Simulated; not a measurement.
**Equation of state of Bi₂Rh**

A database entry relaxed whole under r2SCAN (P2_1/c):

```
Bi Rh
1.0
     6.95104    0.00000    0.05099
     0.00000    6.85919    0.00000
    -3.20847    0.00000    6.22328
Bi Rh
8 4
Direct
  0.34760 0.35842 0.17104
  0.65240 0.85842 0.32896
  0.65240 0.64158 0.82896
  0.34760 0.14158 0.67104
  0.14626 0.64116 0.37149
  0.85374 0.14116 0.12851
  0.85374 0.35884 0.62851
  0.14626 0.85884 0.87149
  0.27046 0.99933 0.28472
  0.72954 0.49933 0.21528
  0.72954 0.00067 0.71528
  0.27046 0.50067 0.78472
```

The cell was scaled uniformly, its shape held, and the atoms relaxed at each volume with plane-wave PAW DFT (r2SCAN, 500 eV, 5×5×5 Γ-centred mesh, fermi-dirac occupations of width 0.100 eV; no spin, no spin-orbit coupling). One row is withheld.

| volume (Å³/atom) | energy over the lowest (meV/atom) | pressure (GPa) |
| --- | --- | --- |
| 23.331 | 29.2 | 6.83 |
| 23.827 | ? | ? |
| 24.324 | 2.9 | 2.03 |
| 24.820 | 0.0 | 0.03 |
| 25.316 | 3.0 | -1.73 |
| 25.813 | 11.1 | -3.29 |
| 26.309 | 23.7 | -4.66 |

Task: Fit the pressures of the other rows to the third-order Birch-Murnaghan form.

Result: With f = [(V₀/V)^(2/3) − 1]/2 and P = 3B₀f(1 + 2f)^(5/2)[1 + 3(B₀′ − 4)f/2], least squares gives V₀ = 24.83 Å³ an atom, B₀ = 93.4 GPa and B₀′ = 5.1; the rows miss the fit by less than 0.01 GPa. The slope of the energies differs from these pressures by 0.10 GPa, since they are taken to zero smearing while pressures follow the free energy.

Task: What does the withheld row hold?

Result: The fit gives 4.28 GPa at 23.827 Å³; the run gave 4.28 GPa and 12.3 meV an atom.

Caveats: the shape of the cell was held, so B₀ is an upper bound where the axes differ in stiffness; 0 K, fixed nuclei; the symmetry was kept, and this need not be the phase that is stable at 0 K; one mesh for all volumes; every run is gapless at this level; pressure is positive in compression.

Time and hardware: 8 timed runs behind this (inputs of 12 atoms) took 1.7 to 2.6 min of wall time each (median 1.9 min), on 4 threads of AMD EPYC 9R14 (Zen 4). Launch command: `dft run input.yaml --threads 4 --pin off --max-ram 10240MiB --backend cpu --events-out ev --progress --plain --runs-dir out`. The hosts were shared with other jobs. The program was a development build.
